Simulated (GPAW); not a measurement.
# Hf (Im-3m) in GPAW: a series of runs, part 2 of 2

GPAW 26.7.0.

## 6. Relaxation of cell and atoms, PBEsol, target pressure 20 GPa, at which the enthalpy is minimised

Contents of run.py:

```python
from ase import Atoms
from ase.filters import FrechetCellFilter
from ase.io import write
from ase.optimize import BFGS
from ase.units import GPa
from gpaw import GPAW, PW, setup_paths

setup_paths.insert(0, '.')

atoms = Atoms(['Hf'],
              cell=[[-1.805, 1.805, 1.805],
                    [1.805, -1.805, 1.805],
                    [1.805, 1.805, -1.805]],
              scaled_positions=[[0.0, 0.0, 0.0]],
              pbc=True)

calc = GPAW(mode=PW(600),
            xc='PBEsol',
            kpts={'size': (10, 10, 10), 'gamma': True},
            occupations={'name': 'fermi-dirac', 'width': 0.05},
            nbands=14,
            convergence={'density': 1e-05, 'forces': 0.0001},
            maxiter=150,
            txt='gpaw.txt')
atoms.calc = calc
opt = BFGS(FrechetCellFilter(atoms, scalar_pressure=20 * GPa), trajectory='relax.traj', logfile='-')
done = opt.run(fmax=0.02, steps=60)
calc.write('gs.gpw')
write('result.traj', atoms)
print('Converged:', done)
print('Cell:', atoms.cell.cellpar().round(4))
print('Volume:', round(atoms.get_volume(), 4))
print(atoms.get_scaled_positions().round(5))
```

Potentials or basis: PAW data sets generated in the run's folder for this functional, pw.

Launch:

```
$ gpaw-setup -f PBEsol Hf
$ OMP_NUM_THREADS=1 python run.py
```

gpaw.txt:

```text
__  _  _
 | _ |_)|_||  |
 |__||  | ||/\| - 26.7.0

Input parameters:
  mode=PW(ecut=600.0),
  convergence={'density': 1e-05, 'forces': 0.0001},
  kpts=MonkhorstPack(size=(10, 10, 10), gamma=True),
  maxiter=150,
  nbands=14,
  occupations=Occupations(name='fermi-dirac', width=0.05),
  xc=XC(name='PBEsol')

Diagonalizing LCAO Hamiltonian
Converting LCAO to pw mode

       Hf

Atoms  # Å, Bohr magnetons
|   | symbol |        x |        y |        z |    initial magnetic moments |
|---|--------|----------|----------|----------|-----------------------------|
| 0 |     Hf | 0.000000 | 0.000000 | 0.000000 | ( 0.0000,  0.0000,  0.0000) |

Unit cell  # Å
| periodic |         x |         y |         z |  lengths |     angles |
|----------|-----------|-----------|-----------|----------|------------|
|      yes | -1.805000 |  1.805000 |  1.805000 | 3.126352 | 109.471221 |
|      yes |  1.805000 | -1.805000 |  1.805000 | 3.126352 | 109.471221 |
|      yes |  1.805000 |  1.805000 | -1.805000 | 3.126352 | 109.471221 |
[... 163 lines left out ...]
SCF iterations
|iter     | |      energy | eigst |  dens |force |
|---------|-|-------------|-------|-------|------|
|iter:   1| |   -7.965012 | -0.29 |       |      |
|iter:   2| |   -7.944933 | -3.03 | -1.28 |      |
|iter:   3| |   -7.845404 | -1.91 | -1.31 |      |
|iter:   4| |   -7.848786 | -3.35 | -1.96 |      |
|iter:   5| |   -7.849783c| -4.65 | -2.38 |      |
|iter:   6| |   -7.849785c| -6.64 | -3.77 |      |
|iter:   7| |   -7.849785c| -7.71c| -4.21 |      |
|iter:   8| |   -7.849785c| -9.42c| -5.49c|      |
|iter:   9| |   -7.849785c|-10.23c| -5.95c|-24.86c|

[... 480 lines left out ...]
|iter:   7| |   -7.732767c| -8.63c| -4.41 |      |
|iter:   8| |   -7.732767c|-10.04c| -5.93c|      |
|iter:   9| |   -7.732767c|-10.92c| -6.47c|-26.20c|

Converged in 9 steps
Energy contributions relative to reference atoms: (reference = -409762.375317)

Energy contributions:
  Kinetic:          17.903641
  Coulomb:         -14.224349
  Zero:             -0.506188
  External:          0.000000
  Xc:              -10.899721
  Entropy:          -0.012301
  Spinorbit:         0.000000
  ----------------------------
  Free energy:      -7.738918
  Extrapolated:     -7.732767
[... 39 lines left out ...]
       Hf

Atoms  # Å, Bohr magnetons
|   | symbol |         x |        y |         z |    initial magnetic moments |
|---|--------|-----------|----------|-----------|-----------------------------|
| 0 |     Hf | -0.000000 | 0.000000 | -0.000000 | ( 0.0000,  0.0000,  0.0000) |

Unit cell  # Å
| periodic |         x |         y |         z |  lengths |     angles |
|----------|-----------|-----------|-----------|----------|------------|
|      yes | -1.663368 |  1.663368 |  1.663368 | 2.881038 | 109.471221 |
|      yes |  1.663368 | -1.663368 |  1.663368 | 2.881038 | 109.471221 |
|      yes |  1.663368 |  1.663368 | -1.663368 | 2.881038 | 109.471221 |
[... 163 lines left out ...]
SCF iterations
|iter     | |      energy | eigst |  dens |force |
|---------|-|-------------|-------|-------|------|
|iter:   1| |   -7.738511 | -3.14 |       |      |
|iter:   2| |   -7.738488 | -6.28 | -2.95 |      |
|iter:   3| |   -7.738374c| -5.09 | -2.98 |      |
|iter:   4| |   -7.738375c| -6.66 | -3.81 |      |
|iter:   5| |   -7.738376c| -7.83c| -4.12 |      |
|iter:   6| |   -7.738376c| -9.00c| -5.52c|      |
|iter:   7| |   -7.738376c| -9.57c| -5.87c|-26.05c|

Converged in 7 steps
Energy contributions relative to reference atoms: (reference = -409762.375317)

Energy contributions:
  Kinetic:          17.712606
  Coulomb:         -14.081873
  Zero:             -0.506230
  External:          0.000000
  Xc:              -10.856640
  Entropy:          -0.012478
  Spinorbit:         0.000000
  ----------------------------
  Free energy:      -7.744615
  Extrapolated:     -7.738376
[... 32 lines left out ...]
Forces  # eV/Ang
|       x |       y |       z |
|---------|---------|---------|
| 0.00000 | 0.00000 | 0.00000 |  # Hf   0

# Writing to gs.gpw (mode='')
```

stdout:

```text
Step          Energy          fmax
BFGS:    0       -4.921060        4.208176
BFGS:    1       -5.409132        1.143076
BFGS:    2       -5.446594        0.043403
BFGS:    3       -5.446644        0.003078
Converged: True
Cell: [  2.881    2.881    2.881  109.4712 109.4712 109.4712]
Volume: 18.4088
[[0. 0. 0.]]
```

Results:

* Free energy: -7.7446 eV
* Relaxed volume: 18.41 Å³/atom
* Relaxed cell: a = 2.881 Å, b = 2.881 Å, c = 2.881 Å, α = 109.47°, β = 109.47°, γ = 109.47°
* Space group after relaxing (to 0.05 Å): Im-3m (No. 229)
* Energy change on relaxing (the enthalpy is what falls): +111.4 meV/atom
* Ionic steps: 4
* Pressure after relaxing: 20.0 GPa
* Band gap on the k mesh: none (metal or under the smearing width)

The path:
| step | energy change (eV) | largest force (eV/Å) | pressure (GPa) | volume (Å³) |
| --- | --- | --- | --- | --- |
| 1 | 0.0000 | 0.0000 | -8.66 | 23.52 |
| 2 | -0.0040 | 0.0000 | 10.68 | 19.64 |
| 3 | 0.1170 | 0.0000 | 20.38 | 18.36 |
| 4 | 0.1114 | 0.0000 | 19.97 | 18.41 |

Final structure:
```
Hf
1.0
    -1.66337    1.66337    1.66337
     1.66337   -1.66337    1.66337
     1.66337    1.66337   -1.66337
Hf
1
Direct
  0.00000 0.00000 0.00000
```

Levels at points of the mesh, in eV from the Fermi level:
| k point | band 4 | band 5 | band 6 | band 7 | band 8 | band 9 |
| --- | --- | --- | --- | --- | --- | --- |
| (0.00, 0.00, 0.00) | -29.14 | -7.64 | 1.57 | 1.57 | 1.57 | 4.94 |
| (0.50, 0.50, 0.00) | -29.15 | -4.09 | -0.97 | 1.96 | 4.91 | 6.11 |
| (0.50, 0.50, 0.50) | -30.18 | -3.59 | -3.59 | 8.28 | 8.28 | 8.28 |

Caveat: the real-space grid changes only in steps as the cell moves; the volume moved by over 15 % at a fixed basis, so the end points are rough. Spin-orbit coupling is left out, which matters for the levels of Hf.

## 7. Relaxation of cell and atoms, PBEsol, target pressure 30 GPa, at which the enthalpy is minimised

run.py: that of step 6 with these lines changed.

```diff
@@ -25,3 +25,3 @@
 atoms.calc = calc
-opt = BFGS(FrechetCellFilter(atoms, scalar_pressure=20 * GPa), trajectory='relax.traj', logfile='-')
+opt = BFGS(FrechetCellFilter(atoms, scalar_pressure=30 * GPa), trajectory='relax.traj', logfile='-')
 done = opt.run(fmax=0.02, steps=60)
```

Launch:

```
$ gpaw-setup -f PBEsol Hf
$ OMP_NUM_THREADS=1 python run.py
```

Results (log left out):

* Free energy: -7.5945 eV
* Relaxed volume: 17.44 Å³/atom
* Relaxed cell: a = 2.829 Å, b = 2.829 Å, c = 2.829 Å, α = 109.47°, β = 109.47°, γ = 109.47°
* Space group after relaxing (to 0.05 Å): Im-3m (No. 229)
* Energy change on relaxing (the enthalpy is what falls): +260.8 meV/atom
* Ionic steps: 4
* Pressure after relaxing: 30.0 GPa
* Band gap on the k mesh: none (metal or under the smearing width)

The path:
| step | energy change (eV) | largest force (eV/Å) | pressure (GPa) | volume (Å³) |
| --- | --- | --- | --- | --- |
| 1 | 0.0000 | 0.0000 | -8.66 | 23.52 |
| 2 | 0.1072 | 0.0000 | 19.67 | 18.44 |
| 3 | 0.2890 | 0.0000 | 31.66 | 17.29 |
| 4 | 0.2608 | 0.0000 | 29.97 | 17.44 |

Final structure:
```
Hf
1.0
    -1.63360    1.63360    1.63360
     1.63360   -1.63360    1.63360
     1.63360    1.63360   -1.63360
Hf
1
Direct
  0.00000 0.00000 0.00000
```

Levels at points of the mesh, in eV from the Fermi level:
| k point | band 4 | band 5 | band 6 | band 7 | band 8 | band 9 |
| --- | --- | --- | --- | --- | --- | --- |
| (0.00, 0.00, 0.00) | -28.90 | -7.74 | 1.62 | 1.62 | 1.62 | 5.16 |
| (0.50, 0.50, 0.00) | -28.92 | -4.26 | -1.09 | 2.35 | 5.20 | 6.45 |
| (0.50, 0.50, 0.50) | -30.11 | -3.87 | -3.87 | 8.79 | 8.79 | 8.79 |

Caveat: the real-space grid changes only in steps as the cell moves; the volume moved by over 15 % at a fixed basis, so the end points are rough. Spin-orbit coupling is left out, which matters for the levels of Hf.

## 8. Summary

| cell | target pressure | gap on the mesh (eV) | pressure (GPa) |
| --- | --- | --- | --- |
| relaxed | - | none | 0.0 |
| relaxed to 2 GPa | 2 GPa | none | 2.0 |
| relaxed to 5 GPa | 5 GPa | none | 5.0 |
| relaxed to 10 GPa | 10 GPa | none | 10.0 |
| relaxed to 20 GPa | 20 GPa | none | 20.0 |
| relaxed to 30 GPa | 30 GPa | none | 30.0 |

Alike in all rows: task relaxation of cell and atoms; level PBEsol; potentials or basis PAW data sets generated in the run's folder for this functional, pw; no spin polarisation; k mesh 10 × 10 × 10; cutoff (eV) 600; smearing fermi-dirac 0.05 eV.

Caveats: the real-space grid changes only in steps as the cell moves; the volume moved by over 15 % at a fixed basis, so the end points are rough (some runs).

Absolute energies hang on the potentials; compare differences alone.
